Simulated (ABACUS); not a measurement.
SiC (Moissanite 3C):

```
Si C
1.0
     0.00000    2.17900    2.17900
     2.17900    0.00000    2.17900
     2.17900    2.17900    0.00000
Si C
1 1
Direct
  0.00000 0.00000 0.00000
  0.75000 0.75000 0.75000
```

A run of ABACUS 3.10.1 on this cell left the log below. Logs are shortened: lines on timing, memory, paths and dates and some standing lists are left out, and cuts for length are marked.

```text
ABACUS v3.10.1

               Atomic-orbital Based Ab-initio Computation at UStc

 ------------------------------------------------------------------------------------

 READING GENERAL INFORMATION
                           global_out_dir = OUT.SiC/
                           global_in_card = INPUT
                               pseudo_dir = ./
                              orbital_dir =
                                    DSIZE = 4
                                    GSIZE = 1
[... 5 lines left out ...]

 READING ATOM TYPE 1
                               atom label = Si
                      L=0, number of zeta = 1
                      L=1, number of zeta = 1
                      L=2, number of zeta = 1
             number of atom for this type = 1

 READING ATOM TYPE 2
                               atom label = C
                      L=0, number of zeta = 1
                      L=1, number of zeta = 1
                      L=2, number of zeta = 1
             number of atom for this type = 1

                        TOTAL ATOM NUMBER = 2
DIRECT COORDINATES
    atom                   x                   y                   z     mag                  vx                  vy                  vz
taud_Si1            0.0000000000        0.0000000000        0.0000000000  0.0000        0.0000000000        0.0000000000        0.0000000000
taud_C1            0.7500000000        0.7500000000        0.7500000000  0.0000        0.0000000000        0.0000000000        0.0000000000

                          Volume (Bohr^3) = 139.636
                             Volume (A^3) = 20.6919

 Lattice vectors: (Cartesian coordinate: in unit of a_0)
                   +0              +2.179              +2.179
               +2.179                  +0              +2.179
               +2.179              +2.179                  +0
 Reciprocal vectors: (Cartesian coordinate: in unit of 2 pi/a_0)
[... 298 lines left out ...]
----------------------------------------------------------
     Energy           Rydberg                 eV
----------------------------------------------------------
 E_KohnSham     -19.3104356659       -262.7319559191
 E_KS(sigma->0) -19.3104356658       -262.7319559179
 E_Harris       -19.3104131778       -262.7316499518
 E_band         1.8372909169         24.9976253532
 E_one_elec     5.3525520992         72.8252073912
 E_Hartree      2.3684119624         32.2238978997
 E_xc           -6.1001779711        -82.9971792215
 E_Ewald        -20.9312217562       -284.7838819862
 E_entropy(-TS) -0.0000000002        -0.0000000023
 E_descf        0.0000000000         0.0000000000
 E_exx          0.0000000000         0.0000000000
 E_Fermi        0.7505151192         10.2112820559
----------------------------------------------------------

 charge density convergence is achieved
 final etot is -262.73195592 eV
 EFERMI = 10.211282056 eV
The vacuum level is 6.9635431928 eV

 STATE ENERGY(eV) AND OCCUPATIONS    NSPIN == 1
 1/16 kpoint (Cartesian) = 0.0000 0.0000 0.0000 (532 pws)
       1       -6.95284     0.00925926
       2        9.36823     0.00925926
       3        9.36823     0.00925926
       4        9.36823     0.00925926
       5        15.9550    1.19446e-52
       6        17.1691    3.40217e-63
       7        17.1691    3.40217e-63
       8        17.1691    3.40217e-63
       9        24.7190        0.00000
      10        24.7190        0.00000
      11        26.8946        0.00000
      12        27.7571        0.00000
      13        27.7571        0.00000
      14        27.7571        0.00000
[... 66 lines left out ...]
       1       -4.96242       0.222222
       2        4.31142       0.222222
       3        7.47181       0.222222
       4        7.53760       0.222222
       5        14.7404    1.01657e-40
       6        17.5132    8.37537e-65
       7        18.9529    2.61776e-77
       8        19.6924    9.88962e-84
       9        22.9057        0.00000
      10        26.4784        0.00000
      11        28.2416        0.00000
      12        32.4728        0.00000
      13        32.8094        0.00000
      14        35.4984        0.00000

[... levels at 10 further k points ...]

------------------------------------------------------------------------------------------
 TOTAL-FORCE (eV/Angstrom)
------------------------------------------------------------------------------------------
                       Si1         0.0000000000         0.0000000000         0.0000000000
                        C1         0.0000000000         0.0000000000         0.0000000000
------------------------------------------------------------------------------------------

----------------------------------------------------------------
 TOTAL-STRESS (KBAR)
----------------------------------------------------------------
        12.5353200219         0.0000000000         0.0000000000
        -0.0000000000        12.5353200219         0.0000000000
        -0.0000000000        -0.0000000000        12.5353200219
----------------------------------------------------------------
 TOTAL-PRESSURE: 12.535320 KBAR

 --------------------------------------------
 !FINAL_ETOT_IS -262.7319559190531777 eV
 --------------------------------------------
```

Q: Write the input and the command behind it.

A: Single point with SCAN, no spin polarisation. The files as run (others can give the same):

run_abacus.py
```python
"""ABACUS run from a structure file: ASE reads it, the script writes STRU, KPT and INPUT."""
import re
import subprocess
from ase.io import read
from ase.units import Bohr

atoms = read("POSCAR")
atoms = atoms[(-atoms.numbers).argsort(kind="stable")]  # ABACUS lists atoms element by element
pseudo = {'Si': 'Si_ONCV_PBE-1.2.upf', 'C': 'C_ONCV_PBE-1.2.upf'}
orbital = {}
magmoms = None
kmesh = [6, 6, 6]
params = {
    'suffix': 'SiC',
    'calculation': 'scf',
    'basis_type': 'pw',
    'pseudo_dir': './',
    'symmetry': 1,
    'dft_functional': 'scan',
    'ecutwfc': 95,
    'pseudo_rcut': 10,
    'nspin': 1,
    'nbands': 14,
    'ks_solver': 'dav',
    'smearing_method': 'fd',
    'smearing_sigma': 0.00367493,
    'scf_thr': 1e-08,
    'scf_nmax': 100,
    'mixing_type': 'broyden',
    'mixing_beta': 0.7,
    'cal_force': 1,
    'cal_stress': 1,
    'mixing_tau': 1,
    'out_chg': 1,
    'out_pot': 2,
    'out_elf': 1,
}

symbols = atoms.get_chemical_symbols()
elements = list(dict.fromkeys(symbols))
lines = ["ATOMIC_SPECIES"] + [f"{e} {atoms.get_masses()[symbols.index(e)]:.4f} {pseudo[e]}" for e in elements]
if orbital:
    lines += ["", "NUMERICAL_ORBITAL"] + [orbital[e] for e in elements]
lines += ["", "LATTICE_CONSTANT", f"{1 / Bohr:.10f}", "", "LATTICE_VECTORS"]
lines += [" ".join(f"{x:.10f}" for x in v) for v in atoms.cell]
lines += ["", "ATOMIC_POSITIONS", "Direct"]
for e in elements:
    lines += ["", e, "0.0", str(symbols.count(e))]
    for i, p in enumerate(atoms.get_scaled_positions(wrap=False)):
        if symbols[i] == e:
            mag = "" if magmoms is None else " mag " + " ".join(str(x) for x in (magmoms[i] if isinstance(magmoms[i], list) else [magmoms[i]]))
            lines.append(" ".join(f"{x:.10f}" for x in p) + " 1 1 1" + mag)
open("STRU", "w").write("\n".join(lines) + "\n")
open("KPT", "w").write("K_POINTS\n0\nGamma\n%d %d %d 0 0 0\n" % tuple(kmesh))
open("INPUT", "w").write("INPUT_PARAMETERS\n" + "".join(f"{k:<20s}{v}\n" for k, v in params.items()))

done = subprocess.run(['mpirun', '-np', '4', 'abacus'])
if done.returncode:
    raise SystemExit(done.returncode)
log = open("OUT.SiC/running_scf.log").read()
print("final energy (eV):", re.findall(r"FINAL_ETOT_IS (\S+)", log))
```

POSCAR
```
SiC
1.0
    0.0000000000      2.1790000000      2.1790000000
    2.1790000000      0.0000000000      2.1790000000
    2.1790000000      2.1790000000      0.0000000000
Si C
1 1
Direct
    0.0000000000      0.0000000000      0.0000000000
    0.7500000000      0.7500000000      0.7500000000
```

Potentials or basis: SG15 ONCV 1.2 PBE, plane waves.
Run with:
```sh
$ OMP_NUM_THREADS=1 python run_abacus.py > log
```

The SCAN band structure behind this (2 atoms in its input) needed 11 s of wall time on 4 MPI ranks of Intel Xeon Platinum 8375C (Ice Lake). The host was shared, so the time is rough.
